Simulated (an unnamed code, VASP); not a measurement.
# MnO: VASP beside the unnamed code

```
CELL_PARAMETERS angstrom
3.37170 0.00000 0.00000
-1.68585 2.91998 0.00000
0.00000 0.00000 5.38550
ATOMIC_POSITIONS crystal
Mn 0.33333 0.66667 0.01096
Mn 0.66667 0.33333 0.51096
O 0.33333 0.66667 0.37547
O 0.66667 0.33333 0.87547
```

Alike in both runs: task single point; functional PBE; k mesh 12 × 12 × 8; occupations gaussian, width 0.1 eV; no spin polarisation.

```csv
,VASP,unnamed code
version,VASP 6.6.1,unnamed code
potentials or method,"VASP PAW PBE potentials, release 64 (Mn_pv, O)","scalar-relativistic, plane waves, PAW"
plane-wave cutoff (eV),520,420
valence electrons in the cell,38,42
```

VASP gave:

| Property | Result |
| --- | --- |
| gap on the k mesh at the Fermi level (eV) | none |
| rms of the force components (eV/Å) | 0.151 |

Question: What did the unnamed code give for the same quantities?

Answer: gap on the k mesh at the Fermi level (eV): none; rms of the force components (eV/Å): 0.134.

Atom by atom the forces differ by 0.017 eV/Å (rms over components). A gap of «none» marks a metal or a gap that the smearing closes. The two sets of potentials don't hold the same shells in valence.

Caveats: the run has no spin polarisation; semilocal functionals often make such compounds metallic where correlation or magnetic order opens a gap, which also shifts bond lengths. Spin polarisation is off, so any magnetic state and its effect on volume and gap are missing.

Run times:

- unnamed code: 11 s of wall time on 1 thread of an Arm Neoverse V1, started by `dft run input.yaml --threads 1 --pin off --max-ram 2560MiB --backend cpu --events-out ev --progress --plain --runs-dir out`.

Each run was timed once on a host shared with other jobs, which can slow it. A time includes anything else that the run computed. The unnamed code was a development build.
